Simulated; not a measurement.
Layered crystal of CdBr₂, relaxed:

```cif
data_structure
_symmetry_space_group_name_H-M 'R-3m:H'
_symmetry_Int_Tables_number 166
_cell_length_a 4.0007
_cell_length_b 4.0007
_cell_length_c 18.8981
_cell_angle_alpha 90.000
_cell_angle_beta 90.000
_cell_angle_gamma 120.000
_cell_volume 261.96
loop_
_atom_site_label
_atom_site_type_symbol
_atom_site_symmetry_multiplicity
_atom_site_Wyckoff_symbol
_atom_site_fract_x
_atom_site_fract_y
_atom_site_fract_z
_atom_site_occupancy
Cd1 Cd 3 a 0.00000 0.00000 0.00000 1
Br1 Br 6 c 0.33333 0.66667 0.91668 1
```

Computed with DFT PBE+D3(BJ), scalar-relativistic, plane waves, PAW. Plane waves to 420 eV, a k mesh through Γ of 9×9×9 on the computed 3-atom cell and Gaussian smearing (0.02 eV); no spin polarisation.

Question: What does it cost to take out one layer and relax it free-standing?

Answer: 12.7 meV/Å² (58 meV/atom). The layer's area changes by -0.3 %. The gap on the mesh goes from 2.76 eV to 3.29 eV. The layer is isolated along c and computed on a 9×9×1 mesh.

Gaps are read on the k meshes alone.

An odd mesh misses points on the zone edge, so a gap read on it can be too wide.

Run times: of two of the runs behind this (PBE+D3(BJ) cell relaxation; inputs of 3 atoms), the shorter took 4.5 s of wall time and the longer 55 s, on 2 threads of Intel Xeon 6975P-C (Granite Rapids), where recorded. Some hosts were shared, and the program was a development build.
